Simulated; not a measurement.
# Where the states of CaHCl lie

```
Ca H Cl
1.0
     3.85100    0.00000    0.00000
     0.00000    3.85100    0.00000
     0.00000    0.00000    6.86100
Ca H Cl
2 2 2
Direct
  0.00000 0.50000 0.14600
  0.50000 0.00000 0.85400
  0.00000 0.00000 0.00000
  0.50000 0.50000 0.00000
  0.00000 0.50000 0.69500
  0.50000 0.00000 0.30500
```

The geometry is COD entry 9009165, unchecked; take it as a test cell.

All numbers below come from DFT, PBE, all-electron LAPW, scalar-relativistic.

Settings: a Γ-centred 7×7×4 k mesh, Fermi–Dirac smearing of 0.02 eV, basis error target 1 meV/atom, no spin polarisation.

States per eV and cell, averaged over 0.6 eV, from -4.6 to 0.0 eV, with energies (bin centres) from the valence-band top; empty bins are left out. The partial columns, the largest 4 alone, are projections on Löwdin-orthogonalised atomic shells (those that the program's projection atoms carry: the occupied ones and, for some elements, an empty d or f shell; other empty shells have no column), summed over atoms of an element. Weights on diffuse s and p shells depend on that basis and aren't pure angular character.

```csv
E (eV),total,Cl 3p,H 1s,Ca 4s,Ca 3p
-4.4,0.14,0.06,0.05,0.02,0.00
-3.8,2.77,1.40,0.75,0.45,0.04
-3.2,3.20,2.48,0.39,0.23,0.04
-2.6,5.83,5.14,0.43,0.07,0.05
-2.0,7.94,7.44,0.22,0.04,0.03
-1.4,0.33,0.14,0.16,0.00,0.00
-0.8,4.54,1.40,2.72,0.03,0.04
-0.2,1.92,1.06,0.71,0.06,0.01
```

Cost: the run behind this (6 atoms in its input) took 24 s on 2 threads of Arm Neoverse V1. The command was `dft run input.yaml --threads 2 --pin off --max-ram 6144MiB --backend cpu --events-out ev --progress --plain --runs-dir out`. The host was shared, so the time is rough. The program was a development build.
